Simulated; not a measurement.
A run of the program:

Contents of input.yaml:

```yaml
crystal:
  lattice:
    - [4.395215384, -4.7442731173, 0.0]
    - [4.395215384, 4.7442731173, 0.0]
    - [-4.0968447994, 0.0, 4.4048647483]
  atoms:
    - { symbol: Na, position: [0.048955, 0.048955, 0.570286] }
    - { symbol: O, position: [0.106825, 0.106825, 0.268823] }
    - { symbol: "N", position: [0.874682, 0.874682, 0.720012] }
    - { symbol: C, position: [0.989537, 0.989537, 0.990878] }
hamiltonian:
  xc: { exchange: pbe, correlation: pbe, exx: { coeff: 0.15, omega: 0.2 } }
  pseudopotentials: { kind: paw }
kpoints:
  mp_grid: { grid: [3, 3, 3] }
scf:
  occupations: { method: fermi_dirac, width: 0.05 }
output:
  forces: true
  stress: true
  eigenvalues: true
```

Potentials or basis: built-in PAW.

The run is started by

```bash
$ dft run input.yaml --threads 2 --pin off --max-ram 5632MiB --backend cpu --events-out ev --progress --plain --runs-dir out
```

Hardware: 2 threads of Intel(R) Xeon(R) 6975P-C (Granite Rapids), with other jobs on the host.

Problem. Estimate the wall time of this run.

Solution. Wall time 28 s on 2 threads of Intel(R) Xeon(R) 6975P-C (Granite Rapids), with other jobs on the host, peak memory 1.1 GiB. Counts: scf iterations 13, plane waves 3575, k points 10, bands 16.
